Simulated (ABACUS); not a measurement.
# Au (Fm-3m) in ABACUS: notebook

One crystal, Au, is run at these levels: PBE; tasks: equation of state.

Everything below comes from runs of ABACUS 3.10.1. Logs are shortened: lines on timing, memory, paths and dates and some standing lists are left out, and cuts for length are marked.

## (1) Starting point

The structure is cubic, space group Fm-3m (No. 225). Conventional cell: a = 4.070 Å, b = 4.070 Å, c = 4.070 Å, α = 90.00°, β = 90.00°, γ = 90.00°. Au (site symmetry m-3m) is surrounded by 12 Au at 2.88 Å.

## (2) Equation of state, PBE, 15.84 Å³/atom (volume scaled by 0.94)

INPUT reads:

```
INPUT_PARAMETERS
suffix              Au
calculation         scf
basis_type          lcao
pseudo_dir          ./
orbital_dir         ./
symmetry            1
dft_functional      pbe
ecutwfc             100
pseudo_rcut         10
nspin               1
nbands              14
ks_solver           genelpa
smearing_method     fd
smearing_sigma      0.00367493
scf_thr             1e-07
scf_nmax            100
mixing_type         broyden
mixing_beta         0.7
cal_force           1
cal_stress          1
out_mul             1
```

STRU reads:

```
ATOMIC_SPECIES
Au 196.9666 Au.upf

NUMERICAL_ORBITAL
Au_confined-atom_7au_3s2p2d1f.orb

LATTICE_CONSTANT
1.8897261246

LATTICE_VECTORS
0.0000000000 1.9934577312 1.9934577312
1.9934577312 0.0000000000 1.9934577312
1.9934577312 1.9934577312 0.0000000000

ATOMIC_POSITIONS
Direct

Au
0.0
1
0.0000000000 0.0000000000 0.0000000000 1 1 1
```

KPT reads:

```
K_POINTS
0
Gamma
11 11 11 0 0 0
```

Potentials or basis: PseudoDojo NC SR 0.4.1 PBE standard, DZP LCAO (the cutoffs set its grid).

Launch:

```bash
OMP_NUM_THREADS=1 mpirun -np 4 abacus > log
```

running log:

```text
ABACUS v3.10.1

               Atomic-orbital Based Ab-initio Computation at UStc

 ------------------------------------------------------------------------------------

 READING GENERAL INFORMATION
                           global_out_dir = OUT.Au/
                           global_in_card = INPUT
                               pseudo_dir = ./
                              orbital_dir = ./
                                    DSIZE = 4
                                    GSIZE = 1

 READING UNITCELL INFORMATION
                                    ntype = 1
                  lattice constant (Bohr) = 1.88973
              lattice constant (Angstrom) = 1

 READING ATOM TYPE 1
                               atom label = Au
                      L=0, number of zeta = 3
                      L=1, number of zeta = 2
                      L=2, number of zeta = 2
                      L=3, number of zeta = 1
             number of atom for this type = 1

                        TOTAL ATOM NUMBER = 1
DIRECT COORDINATES
    atom                   x                   y                   z     mag                  vx                  vy                  vz
taud_Au1            0.0000000000        0.0000000000        0.0000000000  0.0000        0.0000000000        0.0000000000        0.0000000000

                          Volume (Bohr^3) = 106.917
                             Volume (A^3) = 15.8435

 Lattice vectors: (Cartesian coordinate: in unit of a_0)
                   +0            +1.99346            +1.99346
             +1.99346                  +0            +1.99346
             +1.99346            +1.99346                  +0
 Reciprocal vectors: (Cartesian coordinate: in unit of 2 pi/a_0)
             -0.25082            +0.25082            +0.25082
             +0.25082            -0.25082            +0.25082
             +0.25082            +0.25082            -0.25082
 The esolver type has been set to : ksdft_lcao

                PAO radial cut off (Bohr) = 10

 Read in pseudopotential file is Au.upf
                     pseudopotential type = NC
          exchange-correlation functional = PBE
                 nonlocal core correction = 1
                        valence electrons = 19
                                     lmax = 3
                           number of zeta = 4
                     number of projectors = 7
                           L of projector = 0
                           L of projector = 0
                           L of projector = 1
                           L of projector = 1
                           L of projector = 2
                           L of projector = 2
                           L of projector = 3
     initial pseudo atomic orbital number = 10

 SETUP THE ELECTRONS NUMBER
            electron number of element Au = 19
      total electron number of element Au = 19
            AUTOSET number of electrons:  = 19
                           occupied bands = 10
                                   NLOCAL = 26
                                   NBANDS = 14
                                   NBANDS = 14
                                   NLOCAL = 26

%%%%%%%%%%%%%%%%%%%%%%%%%%%%%%%%%%%%%%%%%%%%%%%%%%%%%%%%%%%%%%%%%%%%%%%%%%%%%%%%%%%%%%%%%%%%%%%%%%%%%%%%%%
 Warning: the number of valence electrons in pseudopotential > 11 for Au: [Xe] 4f14 5d10 6s1
 Pseudopotentials with additional electrons can yield (more) accurate outcomes, but may be less efficient.
 If you're confident that your chosen pseudopotential is appropriate, you can safely ignore this warning.
%%%%%%%%%%%%%%%%%%%%%%%%%%%%%%%%%%%%%%%%%%%%%%%%%%%%%%%%%%%%%%%%%%%%%%%%%%%%%%%%%%%%%%%%%%%%%%%%%%%%%%%%%%

 SETUP THE PLANE WAVE BASIS
 energy cutoff for charge/potential (unit:Ry) = 400
            fft grid for charge/potential = [ 36, 36, 36 ]
                        fft grid division = [ 3, 3, 3 ]
        big fft grid for charge/potential = [ 12, 12, 12 ]
                                     nbxx = 432
                                     nrxx = 11664

 SETUP PLANE WAVES FOR CHARGE/POTENTIAL
                    number of plane waves = 14331
                         number of sticks = 769

 PARALLEL PW FOR CHARGE/POTENTIAL
     PROC   COLUMNS(POT)             PW
        1            192           3582
        2            193           3585
        3            192           3581
        4            192           3583
[... 53 lines left out ...]
                             BRAVAIS TYPE = 2
                     BRAVAIS LATTICE NAME = 02. Cubic I (body-centered)
                                    ibrav = 2
                       right hand lattice = 1
                        ROTATION MATRICES = 48
                               nkstot_ibz = 56
K-POINTS REDUCTION ACCORDING TO SYMMETRY
     IBZ    DIRECT_X    DIRECT_Y    DIRECT_Z  WEIGHT  ibz2bz
       1  0.00000000  0.00000000  0.00000000  0.0008       0
       2  0.09090909  0.09090909  0.09090909  0.0060       1
       3  0.18181818  0.18181818  0.18181818  0.0060       2
       4  0.27272727  0.27272727  0.27272727  0.0060       3
       5  0.36363636  0.36363636  0.36363636  0.0060       4
       6  0.45454545  0.45454545  0.45454545  0.0060       5
[... 22 lines left out ...]
      29 -0.36363636  0.36363636  0.36363636  0.0180      40
      30 -0.45454545  0.27272727  0.27272727  0.0090      41
[... 26 further k points ...]

                               nkstot now = 56
[... K-POINTS DIRECT COORDINATES: 56 rows ...]

           k-point number in this process = 56
       minimum distributed K point number = 56
[... stars of the k points ...]

[... K-POINTS CARTESIAN COORDINATES: 56 rows ...]

[... K-POINTS DIRECT COORDINATES: 56 rows ...]

 SETUP PLANE WAVES FOR WAVE FUNCTIONS
     energy cutoff for wavefunc (unit:Ry) = 100
              fft grid for wave functions = [ 36, 36, 36 ]
                    number of plane waves = 2637
                         number of sticks = 253

 PARALLEL PW FOR WAVE FUNCTIONS
     PROC   COLUMNS(POT)             PW
        1             63            659
        2             63            659
        3             63            659
        4             64            660
 --------------- sum -------------------
        4            253           2637

 SET NONLOCAL PSEUDOPOTENTIAL PROJECTORS
 max number of nonlocal projetors among all species is 7

 -------------------------------------------
 SELF-CONSISTENT
 -------------------------------------------

 SETUP SEARCHING RADIUS FOR PROGRAM TO SEARCH ADJACENT ATOMS
                  longest orb rcut (Bohr) = 7
   longest nonlocal projector rcut (Bohr) = 1.62
                     search radius (Bohr) = 17.2
              searching radius is (Bohr)) = 17.2
         searching radius unit is (Bohr)) = 1.89
                         PeriodicBoundary = 1
                        Radius(unit:lat0) = 9.12
                                   glayer = [ 5, 5, 5 ]
                             glayer_minus = [ 4, 4, 4 ]

Find the coordinate range of the input atom(unit:lat0).
                                  min_tau = [ -15.9, -15.9, -15.9 ]
                                  max_tau = [ 15.9, 15.9, 15.9 ]
                                BoxNumber = [ 9, 9, 9 ]

 SETUP EXTENDED REAL SPACE GRID FOR GRID INTEGRATION
                          real space grid = [ 36, 36, 36 ]
                 big cell numbers in grid = [ 12, 12, 12 ]
             meshcell numbers in big cell = [ 3, 3, 3 ]
                        extended fft grid = [ 20, 20, 20 ]
                dimension of extened grid = [ 53, 53, 53 ]
                            UnitCellTotal = 125
              Atom number in sub-FFT-grid = 1
    Local orbitals number in sub-FFT-grid = 26
                                ParaV.nnr = 15717
                                 init_chg = atomic

 LCAO ALGORITHM --------------- ION=   1  ELEC=   1--------------------------------

 Density error is 0.0449176158154
----------------------------------------------------------
     Energy           Rydberg                 eV
----------------------------------------------------------
 E_KohnSham     -296.3680570417      -4032.2942809556
 E_Harris       -299.0503081326      -4068.7881792597
 E_Fermi        1.7141114441         23.3216826464
----------------------------------------------------------
[... 58 lines left out ...]
 Density error is 5.73008410101e-08
----------------------------------------------------------
     Energy           Rydberg                 eV
----------------------------------------------------------
 E_KohnSham     -296.3849626069      -4032.5242929714
 E_KS(sigma->0) -296.3848812794      -4032.5231864535
 E_Harris       -296.3849596087      -4032.5242521785
 E_band         -12.6973390739       -172.7561608433
 E_one_elec     -73.8243762253       -1004.4321679597
 E_Hartree      49.3297733415        671.1659984924
 E_xc           -52.2066242137       -710.3075626508
 E_Ewald        -219.6835728544      -2988.9483478174
 E_entropy(-TS) -0.0001626551        -0.0022130359
 E_descf        0.0000000000         0.0000000000
 E_exx          0.0000000000         0.0000000000
 E_Fermi        1.6746723527         22.7850862803
----------------------------------------------------------

 charge density convergence is achieved
 final etot is -4032.524293 eV
 EFERMI = 22.78508628 eV

 STATE ENERGY(eV) AND OCCUPATIONS    NSPIN == 1
 1/56 kpoint (Cartesian) = 0.0000 0.0000 0.0000 (449 pws)
       1       -83.1003     0.00150263
       2       -34.3276     0.00150263
       3       -34.3276     0.00150263
       4       -34.3276     0.00150263
       5        12.1402     0.00150263
       6        17.6973     0.00150263
       7        17.6973     0.00150263
       8        17.6973     0.00150263
       9        19.4239     0.00150263
      10        19.4239     0.00150263
      11        37.3091        0.00000
      12        41.8025        0.00000
      13        41.8025        0.00000
      14        41.8025        0.00000
[... 66 lines left out ...]
       1       -83.0834      0.0120210
       2       -34.6126      0.0120210
       3       -34.3705      0.0120210
       4       -34.3705      0.0120210
       5        14.7844      0.0120210
       6        17.6676      0.0120210
       7        17.6676      0.0120210
       8        20.7226      0.0120210
       9        20.7226      0.0120210
      10        21.0332      0.0120210
      11        26.8872    2.81667e-38
      12        37.1033        0.00000
      13        40.6563        0.00000
      14        40.6563        0.00000

[... levels at 50 further k points ...]

 correction force for each atom along direction 1 is 3.27313e-14
 correction force for each atom along direction 2 is 2.43542e-14
 correction force for each atom along direction 3 is -7.25474e-14
------------------------------------------------------------------------------------------
 TOTAL-FORCE (eV/Angstrom)
------------------------------------------------------------------------------------------
                       Au1         0.0000000000         0.0000000000         0.0000000000
------------------------------------------------------------------------------------------

----------------------------------------------------------------
 TOTAL-STRESS (KBAR)
----------------------------------------------------------------
       261.1761588705        -0.0000000000         0.0000000000
         0.0000000000       261.1761588705         0.0000000000
         0.0000000000         0.0000000000       261.1761588705
----------------------------------------------------------------
 TOTAL-PRESSURE: 261.176159 KBAR

 --------------------------------------------
 !FINAL_ETOT_IS -4032.5242929713913327 eV
 --------------------------------------------
```

Wall time 3.3 s (4 MPI ranks of AMD EPYC 7B13 (Zen 3), shared host); peak memory 0.36 GiB.

What came out:

```yaml
Free_energy: -4032.5243 eV
Pressure: 26.1 GPa
Band_gap_on_the_k_mesh: none (metal or under the smearing width)
```

Caveat: the atomic orbitals were generated for these runs and aren't a published set; the basis of atomic orbitals isn't converged, which shifts pressures, moduli and gaps.

## (3) Equation of state, PBE, 16.18 Å³/atom (volume scaled by 0.96)

INPUT is that of step 2.

STRU reads:

```
ATOMIC_SPECIES
Au 196.9666 Au.upf

NUMERICAL_ORBITAL
Au_confined-atom_7au_3s2p2d1f.orb

LATTICE_CONSTANT
1.8897261246

LATTICE_VECTORS
0.0000000000 2.0074966285 2.0074966285
2.0074966285 0.0000000000 2.0074966285
2.0074966285 2.0074966285 0.0000000000

ATOMIC_POSITIONS
Direct

Au
0.0
1
0.0000000000 0.0000000000 0.0000000000 1 1 1
```

KPT is that of step 2.

Potentials or basis: PseudoDojo NC SR 0.4.1 PBE standard, DZP LCAO (the cutoffs set its grid).

Launch:

```bash
OMP_NUM_THREADS=1 mpirun -np 4 abacus > log
```

Run time: 3.2 s. Hardware: 4 MPI ranks of AMD EPYC 7B13 (Zen 3), shared host; peak memory 0.36 GiB.

It converged, with:

| Quantity | Value |
| --- | --- |
| Free energy | -4032.5734 eV |
| Pressure | 20.6 GPa |
| Band gap on the k mesh | none (metal or under the smearing width) |

Caveat: the atomic orbitals were generated for these runs and aren't a published set; the basis of atomic orbitals isn't converged, which shifts pressures, moduli and gaps.

## (4) Equation of state, PBE, 16.52 Å³/atom (volume scaled by 0.98)

INPUT is that of step 3.

STRU reads:

```
ATOMIC_SPECIES
Au 196.9666 Au.upf

NUMERICAL_ORBITAL
Au_confined-atom_7au_3s2p2d1f.orb

LATTICE_CONSTANT
1.8897261246

LATTICE_VECTORS
0.0000000000 2.0213418704 2.0213418704
2.0213418704 0.0000000000 2.0213418704
2.0213418704 2.0213418704 0.0000000000

ATOMIC_POSITIONS
Direct

Au
0.0
1
0.0000000000 0.0000000000 0.0000000000 1 1 1
```

KPT is that of step 3.

Launch:

```bash
OMP_NUM_THREADS=1 mpirun -np 4 abacus > log
```

It took 3.5 s on 4 MPI ranks of AMD EPYC 7B13 (Zen 3), shared host; peak memory 0.36 GiB.

Results (log left out):

| Item | Value |
| --- | --- |
| Free energy | -4032.6115 eV |
| Pressure | 15.7 GPa |
| Band gap on the k mesh | none (metal or under the smearing width) |

Caveat: the atomic orbitals were generated for these runs and aren't a published set; the basis of atomic orbitals isn't converged, which shifts pressures, moduli and gaps.

## (5) Equation of state, PBE, 16.85 Å³/atom

INPUT is that of step 4.

STRU reads:

```
ATOMIC_SPECIES
Au 196.9666 Au.upf

NUMERICAL_ORBITAL
Au_confined-atom_7au_3s2p2d1f.orb

LATTICE_CONSTANT
1.8897261246

LATTICE_VECTORS
0.0000000000 2.0350000000 2.0350000000
2.0350000000 0.0000000000 2.0350000000
2.0350000000 2.0350000000 0.0000000000

ATOMIC_POSITIONS
Direct

Au
0.0
1
0.0000000000 0.0000000000 0.0000000000 1 1 1
```

KPT is that of step 4.

Launch:

```bash
OMP_NUM_THREADS=1 mpirun -np 4 abacus > log
```

Wall time 3.4 s (4 MPI ranks of AMD EPYC 7B13 (Zen 3), shared host); peak memory 0.36 GiB.

The run converged. Its results:

```yaml
Free_energy: -4032.6399 eV
Pressure: 11.4 GPa
Band_gap_on_the_k_mesh: none (metal or under the smearing width)
```

Caveat: the atomic orbitals were generated for these runs and aren't a published set; the basis of atomic orbitals isn't converged, which shifts pressures, moduli and gaps.

## (6) Equation of state, PBE, 17.19 Å³/atom (volume scaled by 1.02)

INPUT is that of step 5.

STRU reads:

```
ATOMIC_SPECIES
Au 196.9666 Au.upf

NUMERICAL_ORBITAL
Au_confined-atom_7au_3s2p2d1f.orb

LATTICE_CONSTANT
1.8897261246

LATTICE_VECTORS
0.0000000000 2.0484772140 2.0484772140
2.0484772140 0.0000000000 2.0484772140
2.0484772140 2.0484772140 0.0000000000

ATOMIC_POSITIONS
Direct

Au
0.0
1
0.0000000000 0.0000000000 0.0000000000 1 1 1
```

KPT is that of step 5.

Potentials or basis: PseudoDojo NC SR 0.4.1 PBE standard, DZP LCAO (the cutoffs set its grid).

Launch:

```bash
OMP_NUM_THREADS=1 mpirun -np 4 abacus > log
```

It took 3.3 s on 4 MPI ranks of AMD EPYC 7B13 (Zen 3), shared host; peak memory 0.36 GiB.

It converged, with:

* Free energy: -4032.6598 eV
* Pressure: 7.6 GPa
* Band gap on the k mesh: none (metal or under the smearing width)

Caveat: the atomic orbitals were generated for these runs and aren't a published set; the basis of atomic orbitals isn't converged, which shifts pressures, moduli and gaps.

## (7) Equation of state, PBE, 17.53 Å³/atom (volume scaled by 1.04)

INPUT is that of step 6.

STRU reads:

```
ATOMIC_SPECIES
Au 196.9666 Au.upf

NUMERICAL_ORBITAL
Au_confined-atom_7au_3s2p2d1f.orb

LATTICE_CONSTANT
1.8897261246

LATTICE_VECTORS
0.0000000000 2.0617793868 2.0617793868
2.0617793868 0.0000000000 2.0617793868
2.0617793868 2.0617793868 0.0000000000

ATOMIC_POSITIONS
Direct

Au
0.0
1
0.0000000000 0.0000000000 0.0000000000 1 1 1
```

KPT is that of step 6.

Launch:

```bash
OMP_NUM_THREADS=1 mpirun -np 4 abacus > log
```

It took 3 s on 4 MPI ranks of AMD EPYC 7B13 (Zen 3), shared host; peak memory 0.36 GiB.

It converged, with:

| Item | Value |
| --- | --- |
| Free energy | -4032.6723 eV |
| Pressure | 4.3 GPa |
| Band gap on the k mesh | none (metal or under the smearing width) |

Caveat: the atomic orbitals were generated for these runs and aren't a published set; the basis of atomic orbitals isn't converged, which shifts pressures, moduli and gaps.

## (8) Equation of state, PBE, 17.87 Å³/atom (volume scaled by 1.06)

INPUT is that of step 7.

STRU reads:

```
ATOMIC_SPECIES
Au 196.9666 Au.upf

NUMERICAL_ORBITAL
Au_confined-atom_7au_3s2p2d1f.orb

LATTICE_CONSTANT
1.8897261246

LATTICE_VECTORS
0.0000000000 2.0749120936 2.0749120936
2.0749120936 0.0000000000 2.0749120936
2.0749120936 2.0749120936 0.0000000000

ATOMIC_POSITIONS
Direct

Au
0.0
1
0.0000000000 0.0000000000 0.0000000000 1 1 1
```

KPT is that of step 7.

Launch:

```bash
OMP_NUM_THREADS=1 mpirun -np 4 abacus > log
```

It took 2.9 s on 4 MPI ranks of AMD EPYC 7B13 (Zen 3), shared host; peak memory 0.36 GiB.

It converged, with:

```
Free energy            : -4032.6781 eV
Pressure               : 1.3 GPa
Band gap on the k mesh : none (metal or under the smearing width)
```

Caveat: the atomic orbitals were generated for these runs and aren't a published set; the basis of atomic orbitals isn't converged, which shifts pressures, moduli and gaps.

## (9) Equation of state, PBE

Potentials or basis: PseudoDojo NC SR 0.4.1 PBE standard, DZP LCAO (the cutoffs set its grid).

This step only gathers the single runs of the series.

What came out:

| Quantity | Value |
| --- | --- |
| Equilibrium volume | 18.04 Å³/atom (rough: see the caveat) |
| Bulk modulus | 137 GPa (rough) |

Energy against volume, from the lowest point:
```csv
volume (Å³/atom),energy (meV/atom)
15.843,153.76
16.181,104.65
16.518,66.50
16.855,38.18
17.192,18.29
17.529,5.77
17.866,0.00
```

Caveat: the atomic orbitals were generated for these runs and aren't a published set; the minimum lies near or beyond the end of the volumes run; the basis of atomic orbitals isn't converged, which shifts pressures, moduli and gaps.
